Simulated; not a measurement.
Crystal: PtS.

```
Pt S
1.0
     3.49446    0.00000    0.00000
     0.00000    3.49446    0.00000
     0.00000    0.00000    6.11629
Pt S
2 2
Direct
  0.00000 0.50000 0.00000
  0.50000 0.00000 0.50000
  0.00000 0.00000 0.25000
  0.00000 0.00000 0.75000
```

The cell comes from a database or a generator and needn't be the stable form of this composition.

Base run:

| Item | Value |
| --- | --- |
| Program | unnamed code |
| Functional | r2SCAN |
| Potentials or basis | built-in PAW |
| Cutoff | 500 eV |
| Density cutoff | 2000 eV |
| k mesh | 6 × 6 × 4 |
| Occupations | fermi-dirac, width 0.05 eV |
| Spin | spin-orbit coupling, no magnetisation |

Its results: band gap on the k mesh 0.69 eV, direct; pressure -0.1 GPa.

After a change of settings the same cell gave: band gap on the k mesh 0.32 eV, direct; pressure -5.9 GPa. Which change was it?
A. functional from r2SCAN to PBEsol; cutoff from 500 eV to 420 eV; density cutoff from 2000 eV to 1680 eV
B. functional from r2SCAN to LDA; cutoff from 500 eV to 420 eV; density cutoff from 2000 eV to 1680 eV
C. k mesh from 6 × 6 × 4 to 8 × 8 × 5; spin from spin-orbit coupling, no magnetisation to no spin polarisation; potential files from those of the base run to others of the same set

B.

r2SCAN gives the wider gap, since meta-GGAs in the generalised Kohn-Sham scheme recover part of the derivative discontinuity.

Caveats: the PAW data sets come from PBE, with cores solved anew for the run's functional, which leaves a small shift of forces and pressure.

Not every run made on this cell is shown here.

Run times: 6 timed runs behind this (inputs of 4 atoms) needed 30 s to 2.5 min of wall time each (median 74 s), on 1 to 2 threads of various AMD EPYC and Intel Xeon processors, plus one NVIDIA H100 GPU for 2 of the runs. For example: r2SCAN band structure, 30 s on 2 threads; r2SCAN band structure with spin-orbit coupling, 2.5 min on one thread. This isn't a like-for-like benchmark. The hosts were shared, and the program was a development build.
